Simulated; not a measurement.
**Property card for CrAgO2**

Method: DFT PBE, scalar-relativistic, plane waves, PAW.

Plane waves to 420 eV, a k mesh through Γ of 12×12×12 on the computed 4-atom cell and Gaussian smearing (0.02 eV); collinear spin from starting moments 2.64 0 0 0 μB.

The structure is relaxed at this level of theory with its symmetry kept. Whether it is the stable form of this composition wasn't checked.

```cif
data_structure
_symmetry_space_group_name_H-M 'R-3m:H'
_symmetry_Int_Tables_number 166
_cell_length_a 3.0168
_cell_length_b 3.0168
_cell_length_c 18.7050
_cell_angle_alpha 90.000
_cell_angle_beta 90.000
_cell_angle_gamma 120.000
_cell_volume 147.43
loop_
_atom_site_label
_atom_site_type_symbol
_atom_site_symmetry_multiplicity
_atom_site_Wyckoff_symbol
_atom_site_fract_x
_atom_site_fract_y
_atom_site_fract_z
_atom_site_occupancy
Cr1 Cr 3 b 0.66667 0.33333 0.83333 1
Ag1 Ag 3 a 0.00000 0.00000 0.00000 1
O1 O 6 c 0.33333 0.66667 0.78045 1
```

Question: Formation energy from the elements' standard states (uncorrected)?

Answer: -1.328 eV/atom.

Question: Kohn–Sham band gap?

Answer: 0.39 eV, indirect from (-0.010, 0.359, -0.375) to Γ.

Question: Löwdin character of the top 1 eV of the valence band?

Answer: Cr 3d 77 %, O 2p 15 %.

Question: Löwdin character of the lowest 1 eV of the conduction band?

Answer: Cr 3d 29 %, Ag 5s 28 %, O 2p 16 %, Ag 4d 11 %, O 2s 8 %, unprojected 7 % (semilocal functionals without a Hubbard U place empty 3d levels too low).

Question: Electron masses at the edge by Cartesian direction of the standard setting (m_e; degenerate bands sorted by energy; no spin-orbit coupling)?

Answer: x: 1.5; y: 1.5; z: 0.25.

Question: Hole masses at the edge by Cartesian direction of the standard setting (m_e; degenerate bands sorted by energy; no spin-orbit coupling)?

Answer: x: 2.8; y: 2.4; z: 4.7.

Question: Bader charges (e)?

Answer: Cr (1 in the cell) 1.75, Ag (1 in the cell) 0.47, O (2 in the cell) -1.11.

Question: Total moment?

Answer: 3.00 μB per cell.

Question: Site moments (μB; atoms counted from 1 over the whole cell)?

Answer: Cr (atom 1) 2.40.

Only this magnetic start was tried.

Run times: 6 of the runs behind this took 4.6 s to 2 min of wall time each (median 38 s), on one thread of Arm Neoverse N1 or Intel Xeon Platinum 8259CL (Skylake/Cascade Lake), where recorded. Launch command of the longest: `dft run input.yaml --threads 1 --pin off --max-ram 2560MiB --backend cpu --events-out ev --progress --plain --runs-dir out`. Some hosts were shared with other jobs. The program was a development build.
